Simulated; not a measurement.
# LuPt3: stress in a strained cell

LuPt3 is deformed so: zz strain of +2 %. What stress and forces result, by LAPW, PAW and all-electron datasets made for the crystal?

Computed with an electronic-structure code (DFT LDA, scalar-relativistic, unless a step's input says otherwise).

## 1. The structure to begin with

It takes space group Pm-3m (No. 221, cubic). Conventional cell: a = 4.027 Å, b = 4.027 Å, c = 4.027 Å, α = 90.00°, β = 90.00°, γ = 90.00°. Lu (site symmetry m-3m) has 12 Pt at 2.85 Å in its first shell of neighbours. Pt (site symmetry 4/mmm) has 4 Lu at 2.85 Å and 8 Pt at 2.85 Å in its first shell of neighbours.

Structure file:

```cif
data_structure
_symmetry_space_group_name_H-M 'Pm-3m'
_symmetry_Int_Tables_number 221
_cell_length_a 4.0270
_cell_length_b 4.0270
_cell_length_c 4.0270
_cell_angle_alpha 90.000
_cell_angle_beta 90.000
_cell_angle_gamma 90.000
_cell_volume 65.30
loop_
_atom_site_label
_atom_site_type_symbol
_atom_site_symmetry_multiplicity
_atom_site_Wyckoff_symbol
_atom_site_fract_x
_atom_site_fract_y
_atom_site_fract_z
_atom_site_occupancy
Lu1 Lu 1 a 0.00000 0.00000 0.00000 1
Pt1 Pt 3 c 0.00000 0.50000 0.50000 1
```

The file gives the conventional cell by its symmetry; the runs use the cell typed in the input.

Atoms are numbered in the order of the input: Lu1, Pt2, Pt3, Pt4.

## 2. After the deformation

Space group Pm-3m before, P4/mmm after.

## 3. Full-potential LAPW

Input file input.yaml:

```yaml
crystal:
  lattice:
    - [4.027, 0.0, 0.0]
    - [0.0, 4.027, 0.0]
    - [0.0, 0.0, 4.10754]
  atoms:
    - { symbol: Lu, position: [0.0, 0.0, 0.0] }
    - { symbol: Pt, position: [0.0, 0.5, 0.5] }
    - { symbol: Pt, position: [0.5, 0.0, 0.5] }
    - { symbol: Pt, position: [0.5, 0.5, 0.0] }
kpoints:
  mp_grid: { grid: [8, 8, 8] }
  band_path:
    path:
      - [0.0, 0.0, 0.0]
      - [0.0, 0.5, 0.0]
      - [0.5, 0.5, 0.0]
      - [0.0, 0.0, 0.0]
      - [0.0, 0.0, 0.5]
      - [0.0, 0.5, 0.5]
      - [0.5, 0.5, 0.5]
      - [0.0, 0.0, 0.5]
      - [0.0, 0.5, 0.0]
    npoints: 5
scf:
  occupations: { method: fermi_dirac, width: 0.03 }
hamiltonian:
  xc: lda
  pseudopotentials: { kind: all_electron, lapw: { basis_error: 0.001 } }
output:
  forces: true
  stress: true
  eigenvalues: true
```

Command:

```console
> dft run input.yaml --threads 1 --pin off --max-ram 4096MiB --backend cpu --events-out ev --progress --plain --runs-dir out
```

Log, shortened:

```text
LAPW: plane waves up to 8.358 Å⁻¹, error target 1.0e-3 eV per atom; small_component_spin mean_spin; Lu in spheres of 1.452 Å, 41 of its electrons in bands, Dirac shells []; Pt in spheres of 1.395 Å, 42 of its electrons in bands, Dirac shells []
[...]
Pseudopotentials: kind: all_electron
Pseudopotential: Lu, LAPW, valence charge 41, Koelling and Harmon's equation, gaussian nucleus
Pseudopotential: Pt, LAPW, valence charge 42, Koelling and Harmon's equation, gaussian nucleus
Functional definition: SPW92
[...]
Crystal: 4 atoms, lattice volume = 66.611 Å³
Basis set: ecut = 266.1678942232296 eV, 659 PW (Γ), exchange–correlation at level 2
Bands: 101, of which v1, the nominal top of the filled ones, is band 84 counted from 1 (83 counted from 0)
Symmetry: 16 space group operations
Space group: P4/mmm (ITA 123), of the structure as read, at distance tolerance 4.1e-5 Å
k-points: 75 of 512
[...]
SCF iter   1: F=—  HF=-1898048.590496 eV  |F-HF|=—  |Δ(HF+E_count)|=         —  Δρ=4.34e-2  dr2=1.81e0  ethr=1.08e-3  ⟨swp⟩=2.1  Hψ=45687  notcnv=0
[...]
the basis was enlarged: its passes take 1.1 MiB over the memory plan, 1 of 1 planned eigensolver slots
[...]
SCF iter  13: F=-1898046.442396 eV  HF=-1898046.442396 eV  |F-HF|=1.20e-7  |Δ(HF+E_count)|=   1.05e-7  Δρ=7.08e-6  dr2=9.68e-8  ethr=3.73e-10  ⟨swp⟩=2.0  Hψ=22180  notcnv=0
[...]
NSCF: frozen V_eff on 41 k-points
SCF converged after 13 iterations
Free energy (F): -1898046.442396 eV
[...]
E sigma→0 (E₀):  -1898046.436034 eV
Entropy (-TS):   -0.012724 eV (-3.181 meV/atom)
Fermi energy:    25.476067 eV
[...]
--- Forces (eV/Å), atoms counted from 1 ---
  atom   1  Lu    -0.00000000     0.00000000     0.00000000
  atom   2  Pt     0.00000000    -0.00000000     0.00000000
  atom   3  Pt     0.00000000     0.00000000     0.00000000
  atom   4  Pt     0.00000000     0.00000000     0.00000000
[...]
--- Stress (GPa, compression-positive) ---
       -8.358010       0.000000       0.000000
        0.000000      -8.358010       0.000000
        0.000000       0.000000     -10.557798
  P = ⅓ Tr σ = -9.0913 GPa (-90.913 kbar)
--- Band table (eV; the first three rows and the last of 75) ---
[...]
```

Wall time 4.2 min (1 thread of Arm Neoverse V2, shared host); peak memory 1.2 GiB.

Read from it: pressure -9.09 GPa; no gap.

## 4. PAW with frozen cores

Input file input.yaml:

```yaml
crystal:
  lattice:
    - [4.027, 0.0, 0.0]
    - [0.0, 4.027, 0.0]
    - [0.0, 0.0, 4.10754]
  atoms:
    - { symbol: Lu, position: [0.0, 0.0, 0.0] }
    - { symbol: Pt, position: [0.0, 0.5, 0.5] }
    - { symbol: Pt, position: [0.5, 0.0, 0.5] }
    - { symbol: Pt, position: [0.5, 0.5, 0.0] }
kpoints:
  mp_grid: { grid: [8, 8, 8] }
scf:
  occupations: { method: fermi_dirac, width: 0.03 }
hamiltonian:
  xc: lda
  pseudopotentials: { kind: paw }
output:
  forces: true
  stress: true
  eigenvalues: true
  efg: { contact_densities: true }
  write_density: true
  write_potential: true
  elf: true
  volumetric_format: npy
```

Command:

```console
> dft run input.yaml --threads 1 --pin off --max-ram 4096MiB --backend cpu --events-out ev --progress --plain --runs-dir out
```

Log, shortened:

```text
Lu, Pt: output.efg is read without spin–orbit coupling, which moves field gradients at and beside such atoms by some per cent and up to a factor of two; PAW files take it under magnetization.noncollinear and magnetization.spin_orbit
[...]
Pseudopotentials: kind: paw
Pseudopotential: Lu, paw, valence charge 25, recommended cutoff 420 eV (normal)
Pseudopotential: Pt, paw, valence charge 18, recommended cutoff 420 eV (normal)
[... 1 set-up line as earlier in the session ...]
[...]
Crystal: 4 atoms, lattice volume = 66.611 Å³
Basis set: ecut = 420 eV, 1325 PW (Γ)
Bands: 48, of which v1, the nominal top of the filled ones, is band 40 counted from 1 (39 counted from 0)
[... 2 set-up lines as earlier in the session ...]
k-points: 75 of 512
[...]
--- Stress (GPa, compression-positive) ---
       -8.369192       0.000000       0.000000
        0.000000      -8.369192       0.000000
        0.000000       0.000000     -10.558844
  P = ⅓ Tr σ = -9.0991 GPa (-90.991 kbar)
--- PAW observables at the nuclei: V_zz in 10²¹ V/m², potentials from the cell's mean, atoms counted from 1 ---
  atom   1  Lu V_zz =    -0.215212   η = 0.0000   by run symmetry: allowed
            electrostatic potential = -13881.496093 V   contact ρ = 6938655.060076 e/Å³
  atom   2  Pt V_zz =    -4.720106   η = 0.0888   by run symmetry: allowed
            electrostatic potential = -16126.578102 V   contact ρ = 12038616.763042 e/Å³
  atom   3  Pt V_zz =    -4.720106   η = 0.0888   by run symmetry: allowed
            electrostatic potential = -16126.578102 V   contact ρ = 12038616.763042 e/Å³
  atom   4  Pt V_zz =    -6.192442   η = 0.0000   by run symmetry: allowed
            electrostatic potential = -16126.576001 V   contact ρ = 12038619.959791 e/Å³
--- Band table (eV; the first three rows and the last of 75) ---
[...]
```

It took 24 s on 1 thread of Arm Neoverse V2, shared host; peak memory 0.53 GiB.

This run gives: pressure -9.10 GPa; no gap; Vzz Lu1 -0.22 (η = 0.00), Pt2 -4.72 (η = 0.09), Pt4 -6.19 (η = 0.00) (10²¹ V/m²).

Density in a lattice plane of the grid's cell (edges 4.03 and 4.11 Å, at 0.000 of the third edge), which holds Lu and Pt.

Values in e/Å³, 12 rows by 12 columns:
```
23.79 12.86  2.96  0.46  0.17  0.15  0.15  0.15  0.17  0.46  2.96 12.86
 4.67  2.82  0.88  0.29  0.22  0.25  0.27  0.25  0.22  0.29  0.88  2.82
 0.54  0.42  0.28  0.28  0.42  0.67  0.81  0.67  0.42  0.28  0.28  0.42
 0.16  0.17  0.23  0.43  1.05  2.70  3.68  2.70  1.05  0.43  0.23  0.17
 0.13  0.15  0.26  0.71  2.83  7.33  9.34  7.33  2.83  0.71  0.26  0.15
 0.13  0.16  0.29  0.88  3.89  9.43 11.66  9.43  3.89  0.88  0.29  0.16
 0.13  0.15  0.26  0.71  2.83  7.33  9.34  7.33  2.83  0.71  0.26  0.15
 0.16  0.17  0.23  0.43  1.05  2.70  3.68  2.70  1.05  0.43  0.23  0.17
 0.54  0.42  0.28  0.28  0.42  0.67  0.81  0.67  0.42  0.28  0.28  0.42
 4.67  2.82  0.88  0.29  0.22  0.25  0.27  0.25  0.22  0.29  0.88  2.82
23.79 12.86  2.96  0.46  0.17  0.15  0.15  0.15  0.17  0.46  2.96 12.86
47.47 24.36  5.02  0.61  0.17  0.13  0.13  0.13  0.17  0.61  5.02 24.36
```
Columns run along the first of these edges and rows up along the second, over one cell in 12 and 12 even steps from the bottom left corner. Atoms in the plane (fractional): Lu at (0.00, 0.00), Pt at (0.50, 0.50).

ELF in the same plane.

Ten even steps from ' ' (0.08) to '@' (0.87):
```
@@@@@@@@%%++::      ..........      ::++%%@@@@@@
@@@@@@@@##==..    ..............    ..==##@@@@@@
@@@@%%##==::    ....::::::::::....    ::==##%%@@
****++--..    ..::::::::::::::::::..    ..--++**
::::..      ..::------------------::..      ..::
        ....::----======++======----::....      
      ..::::----==++**********++==----::::..    
    ....::----==++**##########**++==----::....  
......::::::--==**##############**==--::::::....
......::::::--==**##############**==--::::::....
......::::::--==**##############**==--::::::....
    ....::----==++**##########**++==----::....  
      ..::::----==++**********++==----::::..    
        ....::----======++======----::....      
::::..      ..::------------------::..      ..::
****++--..    ..::::::::::::::::::..    ..--++**
@@@@%%##==::    ....::::::::::....    ::==##%%@@
@@@@@@@@##==..    ..............    ..==##@@@@@@
@@@@@@@@%%++::      ..........      ::++%%@@@@@@
@@@@@@@@%%**::        ......        ::**%%@@@@@@
```
Columns run along the first of these edges and rows up along the second, over one cell in 24 and 20 even steps from the bottom left corner. Atoms in the plane (fractional): Lu at (0.00, 0.00), Pt at (0.50, 0.50).

Both are smooth fields of the valence electrons: close to the nuclei they are not physical.

## 5. All-electron PAW on datasets made for the crystal

input.yaml, as its differences from that of step 4:

```diff
@@ -16,3 +16,3 @@
   xc: lda
-  pseudopotentials: { kind: paw }
+  pseudopotentials: { kind: all_electron, datasets: crystal }
 output:
@@ -22,5 +22 @@
   efg: { contact_densities: true }
-  write_density: true
-  write_potential: true
-  elf: true
-  volumetric_format: npy
```

Command:

```console
> dft run input.yaml --threads 1 --pin off --max-ram 4096MiB --backend cpu --events-out ev --progress --plain --runs-dir out
```

Log, shortened:

```text
[...]
Lu, Pt: output.efg is read without spin–orbit coupling, which moves field gradients at and beside such atoms by some per cent and up to a factor of two; PAW files take it under magnetization.noncollinear and magnetization.spin_orbit
[...]
[... 1 set-up line as earlier in the session ...]
Pseudopotential: Lu, paw, valence charge 25, recommended cutoff 340 eV (normal), Koelling and Harmon's equation, gaussian nucleus
Pseudopotential: Pt, paw, valence charge 18, recommended cutoff 340 eV (normal), Koelling and Harmon's equation, gaussian nucleus
[... 1 set-up line as earlier in the session ...]
[...]
Crystal: 4 atoms, lattice volume = 66.611 Å³
Basis set: ecut = 340 eV, 941 PW (Γ)
Bands: 48, of which v1, the nominal top of the filled ones, is band 40 counted from 1 (39 counted from 0)
[... 2 set-up lines as earlier in the session ...]
[...]
--- Stress (GPa, compression-positive) ---
       -8.356839       0.000000       0.000000
        0.000000      -8.356839       0.000000
        0.000000       0.000000     -10.556932
  P = ⅓ Tr σ = -9.0902 GPa (-90.902 kbar)
--- PAW observables at the nuclei: V_zz in 10²¹ V/m², potentials from the cell's mean, atoms counted from 1 ---
  atom   1  Lu V_zz =    -0.185063   η = 0.0000   by run symmetry: allowed
            electrostatic potential = -13875.664816 V   contact ρ = 6935405.557986 e/Å³
  atom   2  Pt V_zz =    -4.698998   η = 0.0978   by run symmetry: allowed
            electrostatic potential = -16120.167340 V   contact ρ = 12031256.187791 e/Å³
  atom   3  Pt V_zz =    -4.698998   η = 0.0978   by run symmetry: allowed
            electrostatic potential = -16120.167340 V   contact ρ = 12031256.187789 e/Å³
  atom   4  Pt V_zz =    -6.182830   η = 0.0000   by run symmetry: allowed
            electrostatic potential = -16120.160542 V   contact ρ = 12031259.280548 e/Å³
--- Band table (eV; the first three rows and the last of 75) ---
[...]
```

It took 64 s on 1 thread of Arm Neoverse V2, shared host; peak memory 1.1 GiB.

In short: pressure -9.09 GPa; no gap; Vzz Lu1 -0.19 (η = 0.00), Pt2 -4.70 (η = 0.10), Pt4 -6.18 (η = 0.00) (10²¹ V/m²).

## 6. Side by side

Stress (GPa, compression positive):

```tsv
method	xx	yy	zz	yz	xz	xy
LAPW	-8.36	-8.36	-10.56	0.00	0.00	0.00
PAW	-8.37	-8.37	-10.56	0.00	0.00	0.00
crystal datasets	-8.36	-8.36	-10.56	0.00	0.00	0.00
```

| method | pressure (GPa) | Vzz Lu1 (10²¹ V/m²) | Vzz Pt2 (10²¹ V/m²) | Vzz Pt4 (10²¹ V/m²) | SCF cycles, by the record's count |
| --- | --- | --- | --- | --- | --- |
| LAPW | -9.09 | – | – | – | 13 |
| PAW | -9.10 | -0.22 | -4.72 | -6.19 | 8 |
| crystal datasets | -9.09 | -0.19 | -4.70 | -6.18 | 13 |

## 7. What came out

| quantity | value |
| --- | --- |
| pressure | LAPW -9.09, PAW -9.10, crystal datasets -9.09 GPa |
| largest shear or deviatoric stress (LAPW) | 1.47 GPa |

What this shows: The largest part of the stress beyond the pressure is 1.47 GPa in size, in the zz component; the atoms are carried along and not relaxed. No run of the undeformed cell stands beside it, so pressure and stress hold what the given cell had before the change, as far as its symmetry allows. PAW: stress within 0.02 GPa of LAPW. Crystal datasets: stress within 0.01 GPa of LAPW. Spin-orbit coupling is left out, though the cell holds Pt; in elements this heavy it can shift bands and gaps by tenths of an eV.
